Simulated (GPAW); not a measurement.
Here is a GPAW 26.7.0 calculation.

File run.py:

```python
import json
import numpy as np
from ase.dft.bandgap import bandgap
from ase.io import read, write
from gpaw import GPAW, PW

atoms = read('HgS.xyz')

calc = GPAW(mode=PW(600),
            xc={'name': 'optB88-vdW', 'backend': 'libvdwxc'},
            kpts={'size': (8, 8, 8), 'gamma': True},
            occupations={'name': 'fermi-dirac', 'width': 0.05},
            setups={'S': 'v3'},
            nbands=-9,
            convergence={'density': 1e-05, 'energy': 1e-05},
            maxiter=75,
            legacy_gpaw=True,
            txt='gpaw.txt')
atoms.calc = calc
energy = atoms.get_potential_energy()
forces = atoms.get_forces()
calc.write('gs.gpw')
write('result.traj', atoms)
print(f'Energy: {energy:.6f} eV')
print('Forces (eV/A):')
print(forces.round(4))
print('Fermi level:', round(calc.get_fermi_level(), 4), 'eV')
print(f'Gap: {bandgap(calc)[0]:.4f} eV, direct: {bandgap(calc, direct=True)[0]:.4f} eV')

size = (12, 12, 12)
dense = calc.fixed_density(kpts={'size': size, 'gamma': True}, update_fermi_level=True,
                           convergence={'bands': 'CBM+2.0', 'eigenstates': 1e-7}, txt='dense.txt')
ef = dense.get_fermi_level()
index = np.round(dense.get_bz_k_points() * size).astype(int) % size
recip = 2 * np.pi * atoms.cell.reciprocal()
sheets = []
for s, e_kn in enumerate(dense.eigenvalues()):
    for n in range(e_kn.shape[1] - 2):
        if e_kn[:, n].min() < ef < e_kn[:, n].max():
            e = np.empty(size)
            e[tuple(index.T)] = e_kn[dense.get_bz_to_ibz_map(), n] - ef
            de = np.array([(np.roll(e, -1, c) - np.roll(e, 1, c)) * size[c] / 2 for c in range(3)])
            v = np.linalg.norm(np.einsum('vc,cxyz->vxyz', np.linalg.inv(recip), de), axis=0)
            w = np.exp(-(e / 0.1)**2) / (0.1 * np.pi**0.5)
            sheets.append({'spin': s, 'band': n, 'filled': (e < 0).mean(), 'dos': w.mean(), 'bottom': e.min(), 'top': e.max(),
                           'velocity': (w * v).sum() / w.sum() * 1.519267e5, 'slice': e[:, :, 0].round(3).tolist()})
            print(f'spin {s} band {n}: filled share {sheets[-1]["filled"]:.3f}, from {e.min():.3f} to {e.max():.3f} eV,',
                  f'{w.mean():.3f} states/eV, mean velocity {sheets[-1]["velocity"]:.3e} m/s')
print('Fermi level on the dense mesh:', round(ef, 4), 'eV,', len(sheets), 'sheets')
json.dump({'ef': ef, 'sheets': sheets}, open('fermi.json', 'w'))
```

Contents of HgS.xyz:

```xyz
2
Lattice="0.0000000000 2.9258500000 2.9258500000 2.9258500000 0.0000000000 2.9258500000 2.9258500000 2.9258500000 0.0000000000" Properties=species:S:1:pos:R:3 pbc="T T T"
Hg     0.0000000000      0.0000000000      0.0000000000
S      4.3887750000      4.3887750000      4.3887750000
```

Potentials or basis: GPAW PAW data sets (gpaw-data 1.2.1), newer versions, pw.

The run is started by

```console
$ OMP_NUM_THREADS=1 python run.py
```

(1) What does it give for the band gap on the k mesh?

## Answers

(1) none (metal or under the smearing width).

Caveat: the PAW data sets were made with another functional, which shifts forces and pressure a little.

The GPAW run behind this took 43 s on one thread of Arm Neoverse V2. The host was shared with other jobs.
